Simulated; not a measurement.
# TlBiTe$_{2}$: computed DOS

```cif
data_structure
_symmetry_space_group_name_H-M 'R-3m:H'
_symmetry_Int_Tables_number 166
_cell_length_a 4.5529
_cell_length_b 4.5529
_cell_length_c 23.8913
_cell_angle_alpha 90.000
_cell_angle_beta 90.000
_cell_angle_gamma 120.000
_cell_volume 428.89
loop_
_atom_site_label
_atom_site_type_symbol
_atom_site_symmetry_multiplicity
_atom_site_Wyckoff_symbol
_atom_site_fract_x
_atom_site_fract_y
_atom_site_fract_z
_atom_site_occupancy
Tl1 Tl 3 b 0.66667 0.33333 0.83333 1
Bi1 Bi 3 a 0.00000 0.00000 0.00000 1
Te1 Te 6 c 0.00000 0.00000 0.74066 1
```

The runs use the primitive cell with vectors (2.276, 1.314, 7.964), (-2.276, 1.314, 7.964), (0.000, -2.629, 7.964) Å, to which the k mesh refers.

Symmetry: R-3m, No. 166, trigonal system. Conventional cell: a = 4.553 Å, b = 4.553 Å, c = 23.891 Å, α = 90.00°, β = 90.00°, γ = 120.00°. Tl (site symmetry -3m) has 6 Te at 3.44 Å as nearest neighbours. Around Bi (site symmetry -3m) lie 6 Te at 3.17 Å. Around Te (site symmetry 3m) lie 3 Bi at 3.17 Å and 3 Tl at 3.44 Å.

The cell is the one relaxed in the Materials Project (mp-27438), not relaxed further here; entries there can be hypothetical.

Spin–orbit coupling is left out, though it moves levels of the heavy atoms by tenths of an eV or more.

The calculation used DFT, PBEsol, all-electron LAPW, scalar-relativistic.

Settings: a Γ-centred 8×8×8 k mesh, Fermi–Dirac smearing of 0.03 eV, basis error target 0.5 meV/atom, no spin polarisation.

States per eV and cell, averaged over 0.6 eV, from -5.8 to 3.6 eV, with energies (bin centres) from the valence-band top; empty bins are left out. The partial columns, the largest 5 alone, are projections on Löwdin-orthogonalised atomic shells (those that the program's projection atoms carry: the occupied ones and, for some elements, an empty d or f shell; other empty shells have no column), summed over atoms of an element. Weights on diffuse s and p shells depend on that basis and aren't pure angular character.

| E (eV) | total | Te 5p | Bi 6p | Tl 6p | Tl 6s | Te 5s |
| --- | --- | --- | --- | --- | --- | --- |
| -5.6 | 3.32 | 0.76 | 0.09 | 0.06 | 2.26 | 0.13 |
| -5.0 | 0.01 | 0.00 | 0.00 | 0.00 | 0.01 | 0.00 |
| -4.4 | 0.38 | 0.19 | 0.13 | 0.04 | 0.01 | 0.01 |
| -3.8 | 1.96 | 1.01 | 0.67 | 0.14 | 0.08 | 0.04 |
| -3.2 | 2.99 | 1.59 | 1.07 | 0.15 | 0.10 | 0.05 |
| -2.6 | 2.99 | 1.64 | 1.03 | 0.13 | 0.10 | 0.06 |
| -2.0 | 2.75 | 1.73 | 0.54 | 0.32 | 0.05 | 0.05 |
| -1.4 | 3.65 | 2.78 | 0.17 | 0.46 | 0.08 | 0.04 |
| -0.8 | 4.67 | 3.75 | 0.13 | 0.25 | 0.27 | 0.03 |
| -0.2 | 0.62 | 0.43 | 0.04 | 0.02 | 0.09 | 0.01 |
| 0.4 | 0.01 | 0.00 | 0.00 | 0.00 | 0.00 | 0.00 |
| 1.0 | 1.19 | 0.20 | 0.45 | 0.36 | 0.02 | 0.12 |
| 1.6 | 4.16 | 0.93 | 1.75 | 1.08 | 0.05 | 0.21 |
| 2.2 | 3.12 | 0.97 | 1.32 | 0.56 | 0.05 | 0.08 |
| 2.8 | 1.40 | 0.49 | 0.51 | 0.27 | 0.02 | 0.03 |
| 3.4 | 1.47 | 0.28 | 0.13 | 0.62 | 0.01 | 0.03 |

Which of the resolved shells contributes most in the top eV of the valence band?

Te 5p, with 79 % of all states there; Tl 6s follows with 7 %.

Timing: the run behind this (4 atoms in its input) needed 3.4 min (wall time) on one thread (processor not recorded). The program was a development build.
